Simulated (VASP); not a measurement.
**EuS: equation of state with PBEsol**

EuS:

```
Eu S
1.0
     0.00000    2.97850    2.97850
     2.97850    0.00000    2.97850
     2.97850    2.97850    0.00000
Eu S
1 1
Direct
  0.00000 0.00000 0.00000
  0.50000 0.50000 0.50000
```

```yaml
Program: VASP 6.6.1
Task: equation of state
Functional: PBEsol
Potentials_or_basis: VASP PAW PBE potentials, release 64 (Eu, S)
Cutoff: 520 eV
k_mesh: 8 × 8 × 8
Occupations: fermi-dirac, width 0.05 eV
Spin: collinear spin, ferromagnetic start
Starting_moments: "[7.0, 0.0] μB"
```

```yaml
Equilibrium_volume: "23.40 Å³/atom (rough: see the caveat)"
Bulk_modulus: 61 GPa (rough)
```

Energy against volume, from the lowest point:
```csv
volume (Å³/atom),energy (meV/atom)
24.838,0.00
25.367,12.14
25.895,27.21
26.424,44.85
26.952,64.77
27.481,86.69
28.009,110.41
```

All runs of the series together: 5.9 min on 1 thread of Intel(R) Xeon(R) 6975P-C (Granite Rapids) (shared host).

Caveat: the minimum lies near or beyond the end of the volumes run; the PAW data sets were made with another functional, which shifts forces and pressure a little; without U or exact exchange the f levels are misplaced, which can close gaps and shift moments and volumes. The state reached can hang on the start; a lower one may exist.
